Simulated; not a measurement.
# NiPt: properties at the relaxed cell

The task, for NiPt: fit an equation of state.

Computed with an electronic-structure code (DFT PBE, scalar-relativistic, plane waves, PAW, unless a step's input says otherwise).

1 further run of the same task is left out (set aside as unsound or not needed).

### 1 The structure to begin with

The structure is tetragonal, space group P4/mmm (No. 123). The conventional cell has a = 2.719 Å, b = 2.719 Å, c = 3.630 Å, α = 90.00°, β = 90.00°, γ = 90.00°. Ni (site symmetry 4/mmm) is surrounded by 8 Pt at 2.64 Å and 4 Ni at 2.72 Å. Around Pt (site symmetry 4/mmm) lie 8 Ni at 2.64 Å and 4 Pt at 2.72 Å.

Coordinates:

```cif
data_structure
_symmetry_space_group_name_H-M 'P4/mmm'
_symmetry_Int_Tables_number 123
_cell_length_a 2.7189
_cell_length_b 2.7189
_cell_length_c 3.6300
_cell_angle_alpha 90.000
_cell_angle_beta 90.000
_cell_angle_gamma 90.000
_cell_volume 26.83
loop_
_atom_site_label
_atom_site_type_symbol
_atom_site_symmetry_multiplicity
_atom_site_Wyckoff_symbol
_atom_site_fract_x
_atom_site_fract_y
_atom_site_fract_z
_atom_site_occupancy
Ni1 Ni 1 d 0.50000 0.50000 0.50000 1
Pt1 Pt 1 a 0.00000 0.00000 0.00000 1
```

It goes back to an entry of the Materials Project, which need not be the stable form.

It is the result of an earlier relaxation at this level (volume 13.42 Å³/atom; gap on the mesh: none (metal), site moments up to 0.8 μB).

### 2 Volume × 0.97

input.yaml

```yaml
crystal:
  lattice:
    - [2.6913889574, 0.0, 0.0]
    - [0.0, 2.6913889574, 0.0]
    - [0.0, 0.0, 3.5933026578]
  atoms:
    - { symbol: Ni, position: [0.5, 0.5, 0.5], spin: 0.84 }
    - { symbol: Pt, position: [0.0, 0.0, 0.0], spin: 0.39 }
basis:
  ecutwfc: 420
kpoints:
  mp_grid: { grid: [16, 16, 12] }
hamiltonian:
  xc: pbe
scf:
  occupations: { method: gaussian, width: 0.1 }
output:
  forces: true
  stress: true
  eigenvalues: true
  populations: true
magnetization:
  spin_polarized: true
relax:
  adjacent_minimum: "off"
  f_tol: 0.01
  max_steps: 30
  cell: { stress_tol: 0.1, fix: [volume] }
```

The run is started by

```
> dft run input.yaml --threads 1 --pin off --max-ram 2560MiB --backend cpu --events-out ev --progress --plain --runs-dir out
```

Log, shortened:

```text
Warning: RAYON_NUM_THREADS=1 ignored (pool sized by the plan → 1); use --threads N
[...]
Pseudopotentials: kind: paw
Pseudopotential: Ni, paw, valence charge 18, recommended cutoff 420 eV (normal), Ni.paw
Pseudopotential: Pt, paw, valence charge 18, recommended cutoff 420 eV (normal), Pt.paw
Functional definition: PBE
[...]
Crystal: 2 atoms, lattice volume = 26.028 Å³
Basis set: ecut = 420 eV, 513 PW (Γ), exchange–correlation on 36×36×50 points (8 copies of the dense FFT grid, shifted against one another)
Bands: 23, of which v1, the nominal top of the filled ones, is band 18 counted from 1 (17 counted from 0)
Symmetry: 16 space group operations
Space group: P4/mmm (ITA 123), of the structure as read, at distance tolerance 3.0e-5 Å
Magnetic group: BNS 123.339 (UNI 999), of the structure as read, at distance tolerance 3.0e-5 Å
k-points: 315 of 3072
[...]
Starting moments: Σ|m| = 1.23 μB on 2 of 2 sites
[...]
SCF iter   1: F=—  HF=-18361.862172 eV  |F-HF|=—  |Δ(HF+E_count)|=         —  Δρ=4.60e-2 (↑4.43e-2 ↓4.60e-2)  dr2=2.36e0  dr2_m=5.20e-2  M=1.159 μB ∫|m|=1.190 μB  β_m=0.30  ethr=3.10e-3  ⟨swp⟩=4.8  Hψ=53485  notcnv=0
[...]
relax step   1: F+E_penalty+E_count = -18362.91479510 eV  Δ(F+E_penalty+E_count) = +0.000e0 eV  max|allowed force component| = 2.367e-29 eV/Å  Δτ_max = 0.0000 Å  P = +7.177 GPa  Ω = 26.028 Å³  fix = [volume]  reactions: volume +7.177 GPa  (13 SCF iters, dr2 threshold 1.00e-7 eV, accepted)
[...]
SCF converged after 8 iterations
Magnetization: 1.0393 μB (18.5197 up, 17.4803 down)
Absolute magnetization: 1.1310 μB (∫|ρ↑−ρ↓|, with the PAW one-centre terms)
Spin contamination: 0.0109 ħ² per cell (⟨S²⟩ above its minimum at these occupations)
Per-site moments (μB) at R_I (Å): [(0.7289168798876704, 1.0790249005154866), (0.34700215755732444, 1.0790249005154866)]
Free energy (F): -18362.914896 eV
[...]
E sigma→0 (E₀):  -18362.907758 eV
Entropy (-TS):   -0.014276 eV (-7.138 meV/atom)
Fermi energy:    21.138434 eV
[...]
--- Forces (eV/Å), atoms counted from 1 ---
  atom   1  Ni     0.00000000    -0.00000000     0.00000000
  atom   2  Pt    -0.00000000     0.00000000     0.00000000
[...]
--- Stress (GPa, compression-positive) ---
        7.132267       0.000000       0.000000
        0.000000       7.132267       0.000000
        0.000000       0.000000       7.134688
  P = ⅓ Tr σ = 7.1331 GPa (71.331 kbar)
--- Band table (eV; the first three rows and the last of 630) ---
[... band rows left out ...]
[...]
--- Relaxed structure (3 steps of the walk, 3 accepted, 1 SCFs on fresh bases) ---
  F+E_penalty+E_count = -18362.91489624 eV   max|allowed force component| = 4.733e-30 eV/Å   (the final SCF, on the basis selected at the relaxed cell)
  cell:  # Å, volume = 26.0284 Å³
    - [2.694854730034793, 0.0, 0.0]
    - [0.0, 2.694854730034793, 0.0]
    - [0.0, 0.0, 3.5840661213752716]
  atoms:
    - { symbol: Ni, position: [0.5, 0.5, 0.5] }
    - { symbol: Pt, position: [1.0062978737275376e-35, -1.1181087479497909e-36, 0.0] }
--- Löwdin populations: 2 sites ---
  site symbol       q [e]    m [muB]
     0     Ni     17.6361     0.7023
     1     Pt     17.9983     0.3722
  spilling = 0.010157 (of n_electrons = 36.000000)
```

It took 3.2 min on 1 thread of Arm Neoverse N1, shared host; peak memory 0.58 GiB.

The steps of the relaxation:

```csv
step,energy from step 1 (eV/cell),largest force component (eV/Å),pressure (GPa),volume (Å³)
1,0.0000,0.0000,7.18,26.03
2,-0.0001,0.0000,7.15,26.03
3,-0.0001,0.0000,7.13,26.03
4,-0.0001,0.0000,7.13,26.03
```

Step 1 is the start. Step 4 repeats the geometry before it on a plane-wave basis chosen anew for that cell, so its energy need not be comparable with the rows above.

|  | before | after | change |
| --- | --- | --- | --- |
| a (Å) | 2.691 | 2.695 | +0.1 % |
| b (Å) | 2.691 | 2.695 | +0.1 % |
| c (Å) | 3.593 | 3.584 | -0.3 % |
| volume (Å³/atom) | 13.01 | 13.01 | 0.0 % |
| shortest distance (Å) | 2.617 | 2.616 | -0.1 % |
| space group (0.01 Å) | P4/mmm | P4/mmm | same |

The run keeps the 16 symmetry operations of the start, so it could not have lowered the symmetry.

Site by site:

```
atom  moment in the atom's sphere (μB)  Löwdin electrons
 Ni1                              0.73             17.64
 Pt2                              0.35             18.00
```

The Löwdin counts miss 0.37 of the 36 electrons, which the atomic orbitals do not span, so they are no charges.

### 3 The cell scaled to 1.03 of its volume

Edit input.yaml of step 2 so:

```diff
@@ -2,5 +2,5 @@
   lattice:
-    - [2.6913889574, 0.0, 0.0]
-    - [0.0, 2.6913889574, 0.0]
-    - [0.0, 0.0, 3.5933026578]
+    - [2.7457751044, 0.0, 0.0]
+    - [0.0, 2.7457751044, 0.0]
+    - [0.0, 0.0, 3.6659141939]
   atoms:
```

The run is started by

```
> dft run input.yaml --threads 1 --pin off --max-ram 2560MiB --backend cpu --events-out ev --progress --plain --runs-dir out
```

Log, shortened:

```text
[...]
relax step   3: F+E_penalty+E_count = -18362.91676780 eV  Δ(F+E_penalty+E_count) = +6.464e-7 eV  max|allowed force component| = 2.998e-29 eV/Å  Δτ_max = 0.0000 Å  P = -5.971 GPa  Ω = 27.638 Å³  fix = [volume]  reactions: volume -5.971 GPa  stress off target by 8.23e-2 GPa on what of the [...]
SCF converged after 7 iterations
Magnetization: 1.1115 μB (18.5558 up, 17.4442 down)
Absolute magnetization: 1.2167 μB (∫|ρ↑−ρ↓|, with the PAW one-centre terms)
Spin contamination: 0.0138 ħ² per cell (⟨S²⟩ above its minimum at these occupations)
Per-site moments (μB) at R_I (Å): [(0.7948794107346813, 1.1017744783761363), (0.35995169010803246, 1.1017744783761363)]
Free energy (F): -18362.916768 eV
[...]
E sigma→0 (E₀):  -18362.909161 eV
Entropy (-TS):   -0.015214 eV (-7.607 meV/atom)
Fermi energy:    19.566777 eV
[...]
--- Stress (GPa, compression-positive) ---
       -6.012190       0.000000       0.000000
        0.000000      -6.012190       0.000000
        0.000000       0.000000      -5.888735
  P = ⅓ Tr σ = -5.9710 GPa (-59.710 kbar)
--- Band table (eV; the first three rows and the last of 630) ---
[... band rows left out ...]
[...]
--- Relaxed structure (2 steps of the walk, 2 accepted, 1 SCFs on fresh bases) ---
  F+E_penalty+E_count = -18362.91676780 eV   max|allowed force component| = 2.998e-29 eV/Å   (the final SCF, on the basis selected at the relaxed cell)
  cell:  # Å, volume = 27.6384 Å³
    - [2.743598518094044, 0.0, 0.0]
    - [0.0, 2.743598518094044, 0.0]
    - [0.0, 0.0, 3.6717330800468675]
  atoms:
    - { symbol: Ni, position: [0.5, 0.5, 0.49999999999999994] }
    - { symbol: Pt, position: [1.7535394116045837e-35, 0.0, 0.0] }
--- Löwdin populations: 2 sites ---
  site symbol       q [e]    m [muB]
     0     Ni     17.6215     0.7677
     1     Pt     18.0192     0.3833
  spilling = 0.009979 (of n_electrons = 36.000000)
```

It took 2.8 min on 1 thread of Arm Neoverse N1, shared host; peak memory 0.59 GiB.

### 4 Volume × 0.94

Edit input.yaml of step 3 so:

```diff
@@ -2,5 +2,5 @@
   lattice:
-    - [2.7457751044, 0.0, 0.0]
-    - [0.0, 2.7457751044, 0.0]
-    - [0.0, 0.0, 3.6659141939]
+    - [2.6667812851, 0.0, 0.0]
+    - [0.0, 2.6667812851, 0.0]
+    - [0.0, 0.0, 3.5467293841]
   atoms:
```

The run is started by

```
> dft run input.yaml --threads 1 --pin off --max-ram 2560MiB --backend cpu --events-out ev --progress --plain --runs-dir out
```

Log, shortened:

```text
[...]
relax step   4: F+E_penalty+E_count = -18362.85823599 eV  Δ(F+E_penalty+E_count) = +9.685e-7 eV  max|allowed force component| = 2.722e-29 eV/Å  Δτ_max = 0.0000 Å  P = +15.667 GPa  Ω = 25.223 Å³  fix = [volume]  reactions: volume +15.667 GPa  stress off target by 6.63e-4 GPa on what of the [...]
SCF converged after 6 iterations
Magnetization: 0.9827 μB (18.4913 up, 17.5087 down)
Absolute magnetization: 1.0661 μB (∫|ρ↑−ρ↓|, with the PAW one-centre terms)
Spin contamination: 0.0093 ħ² per cell (⟨S²⟩ above its minimum at these occupations)
Per-site moments (μB) at R_I (Å): [(0.6828590722666833, 1.0671584641790164), (0.33244502307837165, 1.0671584641790164)]
Free energy (F): -18362.858236 eV
[...]
E sigma→0 (E₀):  -18362.851061 eV
Entropy (-TS):   -0.014350 eV (-7.175 meV/atom)
Fermi energy:    22.001370 eV
[...]
        0.000000      -0.000000      15.667919
  P = ⅓ Tr σ = 15.6673 GPa (156.673 kbar)
--- Band table (eV; the first three rows and the last of 630) ---
[... band rows left out ...]
[...]
--- Relaxed structure (3 steps of the walk, 3 accepted, 1 SCFs on fresh bases) ---
  F+E_penalty+E_count = -18362.85823599 eV   max|allowed force component| = 2.722e-29 eV/Å   (the final SCF, on the basis selected at the relaxed cell)
  cell:  # Å, volume = 25.2234 Å³
    - [2.6706466362016754, -9.194319069007165e-34, 5.60141998043383e-33]
    - [-9.194319069007165e-34, 2.6706466362016754, -2.714513248944973e-33]
    - [7.449700111625218e-33, -3.610211290049935e-33, 3.5364701210036653]
  atoms:
    - { symbol: Ni, position: [0.49999999999999994, 0.49999999999999994, 0.49999999999999994] }
    - { symbol: Pt, position: [2.0523249236788544e-35, 3.5263314708589625e-38, 1.2877273233983986e-46] }
--- Löwdin populations: 2 sites ---
  site symbol       q [e]    m [muB]
     0     Ni     17.6452     0.6572
     1     Pt     17.9863     0.3579
  spilling = 0.010236 (of n_electrons = 36.000000)
```

Wall time 3 min (1 thread of Arm Neoverse N1, shared host); peak memory 0.57 GiB.

(Part 1 of 2 ends here.)
